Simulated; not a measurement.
**Na₆S₂ClO₈F — field gradients at the nuclei**

The cell is a structure deposited in the COD, taken as it stands.

```xyz
18
Lattice="0.0000 5.0400 5.0400 5.0400 0.0000 5.0400 5.0400 5.0400 0.0000" Properties=species:S:1:pos:R:3 pbc="T T T"
Na    2.2781    5.0400    5.0400
Na    5.0400    2.2781    5.0400
Na    7.8019    5.0400    5.0400
Na    5.0400    7.8019    5.0400
Na    5.0400    5.0400    2.2781
Na    5.0400    5.0400    7.8019
S     2.5200    2.5200    2.5200
S     7.5600    7.5600    7.5600
Cl    5.0400    5.0400    5.0400
O     1.6531    1.6531    1.6531
O     8.4269    6.6931    6.6931
O     3.3869    3.3869    1.6531
O     6.6931    8.4269    6.6931
O     1.6531    3.3869    3.3869
O     8.4269    8.4269    8.4269
O     3.3869    1.6531    3.3869
O     6.6931    6.6931    8.4269
F     0.0000    0.0000    0.0000
```

Sites (sets of like atoms) are named by element and the number of their first atom in this list.

All values are calculated (DFT, PBE, plane waves and PAW, scalar-relativistic, 420 eV cutoff, Γ-centred 4×4×4 k-points, Fermi–Dirac smearing 0.02 eV), not measured.

C_Q = eQV_zz/h, which is 24.18 MHz for Q = 1 b and V_zz = 10²¹ V/m²; η = (V_xx − V_yy)/V_zz. Directions are in the Cartesian axes of the cell vectors above, for the atom listed; none is given where the gradient is under 0.02 or η is above 0.95.

Task: Which values are expected at the nuclei?

Result: 

```csv
site,first atom,first shell,V_zz (10²¹ V/m²),η,"direction of V_zz (x, y, z)"
Na,1,"1 F at 2.28 Å, 4 O at 2.42 Å, 1 Cl at 2.76 Å",-0.14,0.00,1.00 0.00 0.00
S,7,4 O at 1.50 Å,0.00,–,–
Cl,9,6 Na at 2.76 Å,0.00,–,–
O,10,1 S at 1.50 Å; also 3 Na at 2.42 Å,13.72,0.00,0.58 0.58 0.58
F,18,6 Na at 2.28 Å,0.00,–,–
```

An axis of threefold or higher order runs through Na and O, so V_zz lies along it and η is zero. S, Cl and F sit on a cubic site, where every gradient vanishes.

The largest force is 0.3 eV/Å, so the atoms aren't at the calculated equilibrium and relaxing them would move these values.

Cost: the run behind this (18 atoms in its input) took 14 s of wall time on one thread of Arm Neoverse V2. The command was `dft run input.yaml --threads 1 --pin off --max-ram 2560MiB --backend cpu --events-out ev --progress --plain --runs-dir out`. The host was shared with other jobs. The program was a development build.
